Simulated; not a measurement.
A 4-atom cell of Cd2TeSe (P-4m2) from a materials database, relaxed with r2SCAN in a PAW code. The symmetry is P-4m2 (No. 115, tetragonal); conventional cell a = 4.496 Å, c = 6.324 Å, 31.95 Å³ an atom. Cd has 2 Se at 2.68 Å and 2 Te at 2.81 Å; Te has 4 Cd at 2.81 Å; Se has 4 Cd at 2.68 Å.

The axes x, y and z are those of this cell:
```
Cd Te Se
1.0
     4.49565    0.00000    0.00000
     0.00000    4.49565    0.00000
     0.00000    0.00000    6.32411
Cd Te Se
2 1 1
Direct
  0.50000 0.00000 0.76782
  0.00000 0.50000 0.23218
  0.00000 0.00000 0.50000
  0.50000 0.50000 0.00000
```

Unstrained: The PBE gap is direct at Γ: 0.458 eV. With r2SCAN the gap is 0.924 eV and direct, at Γ. With HSE06 the gap is 1.317 eV and direct, at Γ. Meshes: PBE 6×6×4, r2SCAN 6×6×4, HSE06 4×4×4. Strains are changes of length per length. After each strain the atoms were relaxed again with r2SCAN within the symmetry that the strain leaves, so tilts or polar shifts that break it weren't tested; points keep the names that they have in the unstrained zone. The values are computed, spin-unpolarised, and not measurements.

Task: Estimate what uniaxial -5.29 % along y, other directions held does to the gap.

Result: PBE: the gap goes from 0.458 to 0.342 eV (-0.116 eV); with r2SCAN the top three valence levels at Γ, grouped 2+1 from the top over 81 meV, become 1+1+1 over 375 meV. r2SCAN: the gap goes from 0.924 to 0.799 eV (-0.125 eV). The r2SCAN energy rises by 20.6 meV an atom.

Spin-orbit coupling is left out, which matters wherever the heavy atoms make up the band edges.

The meshes of the hybrids are coarse, so their gaps aren't converged to the digits shown.

The splittings at Γ are without spin-orbit coupling, which regroups them where it is of like size or larger.

Wall times with 4 atoms in the input: PBE single point (2 runs), 5.1 to 14 s each; r2SCAN single point (2 runs), 11 to 29 s each; HSE06 single point, 2 min. They ran on 4 threads of Arm Neoverse N1 or Intel Xeon Platinum 8259CL (Skylake/Cascade Lake). Launch command of the longest: `dft run input.yaml --threads 4 --pin off --max-ram 4608MiB --backend cpu --events-out ev --progress --plain --runs-dir out`. Each time covers all that its run computed. The hosts were shared with other jobs. The program was a development build.
